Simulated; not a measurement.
**Na interstitial in ZnS**

Level of theory: DFT PBE, scalar-relativistic, plane waves, PAW. (420 eV cutoff, 2×2×2 k-mesh, Gaussian smearing of 0.01 eV, collinear spin)

Host crystal, relaxed:

```xyz
6
Lattice="1.9231 1.1103 9.4492 -1.9231 1.1103 9.4492 0.0000 -2.2206 9.4492" Properties=species:S:1:pos:R:3 pbc="T T T"
Zn    0.0000    0.0000   28.3467
Zn    0.0000    0.0000    6.3004
Zn    0.0000    0.0000   12.6014
S     0.0000    0.0000    2.3612
S     0.0000    0.0000   14.9634
S     0.0000    0.0000    8.6581
```

Supercell of 42 atoms, rows in host cell vectors: -3 1 2; -2 3 -1; -2 1 0. Atoms relax at the host's cell, keeping the symmetry that the supercell leaves at the site. The cell is small, so energies carry finite-size errors of tenths of an eV. The host's Kohn–Sham gap is 2.06 eV. Atoms are taken from and returned to the elements' standard states.

Starting moments were lost in some runs.

Defect: Na interstitial at (0.700, 0.700, 0.725) of the host cell.

Problem. What is the formation energy of the neutral defect?

Solution. 1.58 eV.

Problem. Does the neutral defect carry a moment, and how do its surroundings relax?

Solution. It adds no moment. The nearest neighbours before are 2 S at 2.49 Å, 2 Zn at 2.49 Å, 1 S at 2.56 Å, 1 Zn at 2.56 Å, 1 Zn at 2.93 Å, 1 S at 2.93 Å; after relaxation the atoms near the site are 3 S at 2.63 Å, 3 Zn at 2.70 Å, 3 S at 2.84 Å; the largest move is 0.25 Å.

Timing: 5 of the runs behind this needed 2.2 s to 3.7 min of wall time each (median 11 s), on 1 to 10 threads of Intel Xeon 6975P-C (Granite Rapids) or Intel Xeon Platinum 8259CL (Skylake/Cascade Lake), where recorded. For example: PBE single point (42 atoms), 11 s on 4 threads; PBE relaxation (43 atoms), 3.7 min on 4 threads. This isn't a like-for-like benchmark. Some machines were shared, and the program was a development build.
